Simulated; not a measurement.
# LaHg: how the settings move a single-point run

How sensitive is a single-point run of LaHg to its settings? A reference run comes first, then one run with altered input.

Method: reference: DFT, PBE, all-electron LAPW, scalar-relativistic.

### 1 The system as given

It takes space group Pm-3m (No. 221, cubic). The conventional cell has a = 3.837 Å, b = 3.837 Å, c = 3.837 Å, α = 90.00°, β = 90.00°, γ = 90.00°. La (site symmetry m-3m) has 8 Hg at 3.32 Å in its first shell of neighbours. Hg (site symmetry m-3m) has 8 La at 3.32 Å in its first shell of neighbours.

As a file:

```cif
data_structure
_symmetry_space_group_name_H-M 'P 1'
_symmetry_Int_Tables_number 1
_cell_length_a 3.8370
_cell_length_b 3.8370
_cell_length_c 3.8370
_cell_angle_alpha 90.000
_cell_angle_beta 90.000
_cell_angle_gamma 90.000
_cell_volume 56.49
loop_
_atom_site_label
_atom_site_type_symbol
_atom_site_fract_x
_atom_site_fract_y
_atom_site_fract_z
_atom_site_occupancy
La1 La 0.50000 0.50000 0.50000 1
Hg1 Hg 0.00000 0.00000 0.00000 1
```

### 2 Baseline

The input, input.yaml:

```yaml
crystal:
  lattice:
    - [3.837, 0.0, 0.0]
    - [0.0, 3.837, 0.0]
    - [0.0, 0.0, 3.837]
  atoms:
    - { symbol: La, position: [0.5, 0.5, 0.5] }
    - { symbol: Hg, position: [0.0, 0.0, 0.0] }
kpoints:
  mp_grid: { grid: [11, 11, 11] }
scf:
  occupations: { method: fermi_dirac, width: 0.01 }
hamiltonian:
  xc: pbe
  pseudopotentials: { kind: all_electron, lapw: { basis_error: 0.001 } }
output:
  forces: true
  stress: true
  eigenvalues: true
```

Started as:

```bash
$ dft run input.yaml --threads 1 --pin off --max-ram 2048MiB --backend cpu --events-out ev --progress --plain --runs-dir out
```

### 3 Variant: preconditioner ldos

input.yaml: that of step 2 with these lines changed.

```diff
@@ -12,2 +12,3 @@
   occupations: { method: fermi_dirac, width: 0.01 }
+  mixing: { preconditioner: ldos }
 hamiltonian:
```

**Question.** What will these runs give? Wanted: for each run, ending; energy change; pressure; gap; force.

The runs gave:

| run | ending | energy change | pressure (GPa) | gap (eV) | force (eV/Å) | cycles | time |
| --- | --- | --- | --- | --- | --- | --- | --- |
| reference | converged | 0 | 3.5 | 0.00 | 0.00 | 11 | 23 s |
| 1: preconditioner ldos | converged | 0.0 meV/atom | 3.5 | 0.00 | 0.00 | 10 | 23 s |

Residual by cycle in the longest SCF loop of each run; runs are numbered as in the table. The quantity is the density residual dr2, in eV.

| cycle | reference | run 1 |
| --- | --- | --- |
| 1 | 0.274 | 0.274 |
| 2 | 0.012 | 0.0805 |
| 3 | 0.00552 | 0.0731 |
| 4 | 0.00206 | 0.0303 |
| 5 | 6.2e-4 | 0.00713 |
| 6 | 7.3e-5 | 5.9e-4 |
| 7 | 3.2e-5 | 3.0e-5 |
| 8 | 5.4e-6 | 4.5e-6 |
| 9 | 5.4e-7 | 5.6e-7 |
| 10 | 2.3e-7 | 7.4e-8 |
| 11 | 1.8e-8 | - |

Same state: the changed mixing leaves the energy within 0.5 meV/atom. Cost: 10 SCF cycles against 11.

Run times: two timed runs behind this (inputs of 2 atoms) took 23 s of wall time each, on one thread of Arm Neoverse V1. The hosts were shared with other jobs. The program was a development build.
